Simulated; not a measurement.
Relaxed bulk CaCl2:

```xyz
6
Lattice="6.1950 0.0000 0.0000 0.0000 6.4218 0.0000 0.0000 0.0000 4.1245" Properties=species:S:1:pos:R:3 pbc="T T T"
Ca    0.0000    0.0000    0.0000
Ca    3.0975    3.2109    2.0622
Cl    1.6881    2.1407    0.0000
Cl    4.5068    4.2811    0.0000
Cl    4.7856    1.0702    2.0622
Cl    1.4094    5.3516    2.0622
```

Miller indices refer to the conventional cell of Pnnm (No. 58), a = 6.195 Å, b = 6.422 Å, c = 4.124 Å, α = 90.00°, β = 90.00°, γ = 90.00°. The bulk's gap is 5.36 eV.

The (010) slab of 12 planes, 11.8 Å thick with 15 Å of vacuum as cut; outer planes Cl (top) and Cl (bottom).

All numbers below come from DFT PBEsol, scalar-relativistic, plane waves, PAW. Plane waves to 420 eV, a k mesh through Γ of 7×5×1 on the computed 12-atom cell and Gaussian smearing (0.05 eV); no spin polarisation. The cell repeats along c with a dipole correction in the vacuum.

Results for the relaxed slab:

```
Surface energy (mean of both faces) : 0.28 J/m²
Gap of the slab on the mesh         : 5.30 eV
```

Relaxation lowers the energy by 0.061 J/m² a face; the largest move is 0.304 Å.

```tsv
plane (bottom to top)	atoms	spacing to next, bulk (Å)	relaxed (Å)	change (%)
1	Cl	1.070	1.274	+19.1
2	Ca	1.070	0.923	-13.7
3	Cl	1.071	1.240	+15.8
4	Cl	1.070	0.992	-7.3
5	Ca	1.070	1.025	-4.3
6	Cl	1.071	1.149	+7.4
7	Cl	1.070	1.025	-4.3
8	Ca	1.070	0.992	-7.3
9	Cl	1.071	1.240	+15.8
10	Cl	1.070	0.923	-13.7
11	Ca	1.070	1.274	+19.1
12	Cl
```

An odd mesh misses points on the zone edge, so a gap read on it can be too wide.

Wall-clock times, where recorded: PBEsol single point (2 runs, 6 to 12 atoms), 43 to 55 s each; PBEsol cell relaxation (6 atoms), 62 s; PBEsol relaxation (12 atoms), 3.1 min. They ran on one thread (processor not recorded). Each time covers all that its run computed. The program was a development build.
